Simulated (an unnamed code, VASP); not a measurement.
**NaCl3 in VASP and in the unnamed code**

```
CELL_PARAMETERS angstrom
5.52700 0.00000 0.00000
0.00000 5.52700 0.00000
0.00000 0.00000 5.52700
ATOMIC_POSITIONS crystal
Cl 0.25000 0.50000 0.00000
Cl 0.00000 0.75000 0.50000
Cl 0.50000 0.00000 0.25000
Cl 0.75000 0.50000 0.00000
Cl 0.00000 0.25000 0.50000
Cl 0.50000 0.00000 0.75000
Na 0.00000 0.00000 0.00000
Na 0.50000 0.50000 0.50000
```

The cell comes from a database or a generator and needn't be the stable form of this composition.

Alike in both runs: task single point; functional PBE; k mesh 5 × 5 × 5; occupations fermi-dirac, width 0.05 eV; no spin polarisation.

|  | VASP | unnamed code |
| --- | --- | --- |
| version | VASP 6.6.1 | unnamed code |
| potentials or method | VASP PAW PBE potentials, release 64 (Cl, Na_pv) | unnamed-code PAW |
| plane-wave cutoff (eV) | 520 | 420 |
| valence electrons in the cell | 56 | 60 |

|  | VASP | unnamed code | unnamed code less VASP |
| --- | --- | --- | --- |
| gap on the k mesh at the Fermi level (eV) | none | none | - |
| pressure (GPa) | 0.0 | 0.0 | +0.08 |

A gap of «none» marks a metal or a gap that the smearing closes. The functional is the same, so the differences come from potentials, cutoffs and numerics. The two sets of potentials don't hold the same shells in valence.

Run times:

- unnamed code: 0.8 s of wall time on 4 threads of an Intel Xeon 6975P-C (Granite Rapids), started by `dft run input.yaml --threads 4 --pin off --max-ram 10240MiB --backend cpu --events-out ev --progress --plain --runs-dir out`.

Each run was timed once on a shared host, so it is rough. A run may also have computed things that aren't shown. The unnamed code was a development build.
